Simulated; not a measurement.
HgS:

```
Hg S
1.0
     0.00000    2.92585    2.92585
     2.92585    0.00000    2.92585
     2.92585    2.92585    0.00000
Hg S
1 1
Direct
  0.00000 0.00000 0.00000
  0.75000 0.75000 0.75000
```

Measurements of this composition are mostly on another form, of space group No. 152.

Base run:

- Program: an electronic-structure code
- Functional: HSE06
- Potentials or basis: all-electron PAW datasets made for the crystal
- Cutoff: 290 eV (chosen from the basis error)
- k mesh: 6 × 6 × 6
- Occupations: fermi-dirac, width 0.05 eV
- Spin: no spin polarisation

Its results: band gap on the k mesh 0.43 eV, direct; pressure 2.4 GPa.

**Question.** The run is repeated on the same cell with these changes: functional from HSE06 to PBE0. What comes out?

**Answer.** Band gap on the k mesh 1.03 eV, direct; pressure 2.3 GPa.

Caveats: the program warned that the printed levels may be off, so bands, gaps and densities of states are rough; spin-orbit coupling is left out, which moves the levels of the heavy elements.

Wall times with 2 atoms in the input: PBE0 single point, 6.4 min; HSE06 single point, 6.5 min. They ran on 2 threads of Intel Xeon at 2.5 GHz (Skylake/Cascade Lake). Each time covers all that its run computed. The hosts were shared, so the times are rough. The program was a development build.
